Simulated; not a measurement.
**Donors, acceptors and traps in ZnSe (F-43m)**

Plane-wave DFT, PBE, scalar-relativistic PAW potentials, cutoff 420 eV, no spin-orbit coupling; collinear spin where a cell may carry moments. Host ZnSe (F-43m), Kohn–Sham gap 1.15 eV. Supercells of the given numbers of host atoms, atoms relaxed at the host's cell, one site and start each; cells this small leave errors of tenths of an eV. Charged cells carry image-charge and alignment terms; levels count from the valence band top.

| defect | host atoms | levels between neighbouring charges (eV) |
| --- | --- | --- |
| As on a Se site (c) | 32 | (+1/0) under the valence top, (0/-1) 0.18 |
| Cd on a Zn site (a) | 32 | (+1/0) under the valence top, (0/-1) over the conduction bottom |
| Cu on a Zn site (a) | 32 | (+1/0) under the valence top, (0/-1) 0.35 |
| Fe on a Zn site (a) | 32 | (+1/0) 0.35, (0/-1) over the conduction bottom |
| Ga on a Zn site (a) | 32 | (+1/0) over the conduction bottom, (0/-1) over the conduction bottom |
| Hg on a Zn site (a) | 32 | (+1/0) under the valence top, (0/-1) over the conduction bottom |
| Ni on a Zn site (a) | 32 | (+1/0) at the valence top, (0/-1) at the conduction bottom |

**Question.** Which charge does each defect take with the Fermi level 0.1 eV inside either band edge, and what does it do to the carriers?

**Answer.** A charge q is lowest where E(q) + qE_F is least, so a level marks the Fermi energy at which two charges cost the same; where a level to a lower charge lies under the one before it, the charge between is skipped.
- As on a Se site (c): 0 near the valence top, -1 near the conduction bottom; acceptor with its level within 0.2 eV of the valence band or below it (partly filled band).
- Cd on a Zn site (a): 0 near the valence top, 0 near the conduction bottom; neutral across this gap.
- Cu on a Zn site (a): 0 near the valence top, -1 near the conduction bottom; deep acceptor (partly filled band).
- Fe on a Zn site (a): +1 near the valence top, 0 near the conduction bottom; deep donor (the potential alignment is flagged as doubtful, which leaves tenths of an eV).
- Ga on a Zn site (a): +1 near the valence top, +1 near the conduction bottom; donor with its level within 0.2 eV of the conduction band or above it (partly filled band).
- Hg on a Zn site (a): 0 near the valence top, 0 near the conduction bottom; neutral across this gap.
- Ni on a Zn site (a): 0 near the valence top, 0 near the conduction bottom; neutral across this gap.

Where marked, a charge state leaves a partly filled band, of the host or of a defect level that is degenerate or spread by the small cell, so the level is doubtful. Only the charges computed compete, so others of either sign may be missing and a defect may be amphoteric. A level outside the gap means that the carrier costs less in a host band than on the defect. Shallow levels can't be resolved in cells this small, and a functional that widens the gap moves the band edges away from deep levels, so a level near an edge here may be deep in the real crystal.

Spin-orbit coupling, left out, matters for the members with heavy elements.

Cost: about 300 core-minutes for the runs cited, on Arm Neoverse V1, Arm Neoverse V2, Intel Xeon Platinum 8488C (Sapphire Rapids) and other processors (shared hosts).